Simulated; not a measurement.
Input and command of a plane-wave DFT calculation:

```yaml
crystal:
  lattice:
    - [1.3880816511, 0.8014093149, 7.6175718355]
    - [-1.3880816511, 0.8014093149, 7.6175718355]
    - [0.0, -1.6028186298, 7.6175718355]
  atoms:
    - { symbol: Ni, position: [0.0, 0.0, 0.0], spin: 2.0 }
    - { symbol: Ag, position: [0.21395, 0.21395, 0.21395] }
    - { symbol: Ag, position: [0.78605, 0.78605, 0.78605] }
    - { symbol: O, position: [0.37589, 0.37589, 0.37589] }
    - { symbol: O, position: [0.62411, 0.62411, 0.62411] }
basis:
  ecutwfc: 420
kpoints:
  mp_grid: { grid: [15, 15, 15] }
hamiltonian:
  xc: pbesol
scf:
  occupations: { method: gaussian, width: 0.1 }
  lower_state_search: "off"
output:
  forces: true
  stress: true
  eigenvalues: true
  populations: true
  write_density: true
  write_potential: true
  elf: true
  volumetric_format: npy
magnetization:
  spin_polarized: true
```

```bash
dft run input.yaml --threads 1 --pin off --max-ram 2560MiB --backend cpu --events-out ev --progress --plain --runs-dir out
```

Processor: Intel(R) Xeon(R) Platinum 8375C CPU @ 2.90GHz (Ice Lake), 1 thread, on a host shared with other jobs.

Problem. Estimate time, memory and problem size.

Solution. About 3.4 min on 1 thread of Intel(R) Xeon(R) Platinum 8375C CPU @ 2.90GHz (Ice Lake), on a shared host, peak memory 1.1 GiB. It solves 42 bands at 344 k points (the mesh reduced by the symmetry that the task leaves, which can be less than the crystal's) with about 991 plane waves, in 17 SCF iterations.
